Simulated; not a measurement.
**¹⁷O NMR of the central transition in MgSiH6O6**

Cell: a computed structure from the Materials Project (it need not be an observed phase).

Space group P2_1 (No. 4); a = 5.1617, b = 5.2026, c = 7.3640 Å, β = 90.08°.

```
site  Wyckoff  site symmetry       x       y       z
  Mg       2a              1  0.2472  0.0081  0.2512
  Si       2a              1  0.7480  0.5078  0.2492
  H5       2a              1  0.5415  0.3010  0.4896
  H7       2a              1  0.0354  0.2012  0.9856
  H9       2a              1  0.6964  0.0447  0.7738
 H11       2a              1  0.2263  0.4540  0.7313
 H13       2a              1  0.0658  0.3519  0.4472
 H15       2a              1  0.5877  0.1919  0.0511
 O17       2a              1  0.6328  0.4672  0.4793
 O19       2a              1  0.1331  0.0383  0.9801
 O21       2a              1  0.1092  0.3109  0.6908
 O23       2a              1  0.5582  0.1686  0.8116
 O25       2a              1  0.0510  0.3494  0.3120
 O27       2a              1  0.5978  0.2059  0.1869
```

One atom of each set is listed.

Computed with an electronic-structure code: DFT, r2SCAN, plane waves and PAW, scalar-relativistic, 500 eV cutoff, Γ-centred 5×5×4 k-points, Fermi–Dirac smearing 0.02 eV.

¹⁷O has I = 5/2 and Q = -25.58 mb (Pyykkö 2018); at 23.5 T its Larmor frequency is ν₀ = 135.7 MHz. Only the quadrupole interaction is simulated: positions count from each site's isotropic chemical shift, and J coupling is left out, as are shift anisotropy and dipolar coupling, which fast spinning averages.

**Question.** Simulate the second-order pattern (fast magic-angle spinning, Gaussian broadening 0.1 kHz) of site O17 (1 H at 0.99 Å, 1 Si at 1.81 Å, 1 Mg at 2.09 Å; also 1 H at 1.97 Å).

**Answer.** The calculation gives C_Q = -7.04 MHz and η = 0.91, so ν_Q = 1.06 MHz and the centre of gravity lies at -20.7 ppm (-2.80 kHz).

```json
{"offset (kHz)": "-6.551", "height": "0"}
{"offset (kHz)": "-6.251", "height": "4"}
{"offset (kHz)": "-5.952", "height": "14"}
{"offset (kHz)": "-5.652", "height": "17"}
{"offset (kHz)": "-5.353", "height": "18"}
{"offset (kHz)": "-5.053", "height": "19"}
{"offset (kHz)": "-4.753", "height": "21"}
{"offset (kHz)": "-4.454", "height": "23"}
{"offset (kHz)": "-4.154", "height": "25"}
{"offset (kHz)": "-3.854", "height": "28"}
{"offset (kHz)": "-3.555", "height": "45"}
{"offset (kHz)": "-3.255", "height": "90"}
{"offset (kHz)": "-2.956", "height": "100"}
{"offset (kHz)": "-2.656", "height": "71"}
{"offset (kHz)": "-2.356", "height": "54"}
{"offset (kHz)": "-2.057", "height": "45"}
{"offset (kHz)": "-1.757", "height": "40"}
{"offset (kHz)": "-1.458", "height": "36"}
{"offset (kHz)": "-1.158", "height": "33"}
{"offset (kHz)": "-0.858", "height": "30"}
{"offset (kHz)": "-0.559", "height": "28"}
{"offset (kHz)": "-0.259", "height": "26"}
{"offset (kHz)": "0.041", "height": "9"}
{"offset (kHz)": "0.340", "height": "0"}
```

At this cell the r2SCAN pressure is -6 GPa, so with r2SCAN the cell would shrink if it were relaxed. The entry's cell may itself be off. The largest force is 0.6 eV/Å, so the atoms aren't at the calculated equilibrium and relaxing them would move these values.

Hardware: 1 thread of Arm Neoverse V2 (aarch64; 8 cores open to the job, memory cap 2.5 GiB, no GPU), a shared host with a load of 0.6 a core. Wall time 2.1 min, CPU time 2.1 min, peak memory 1 GiB.
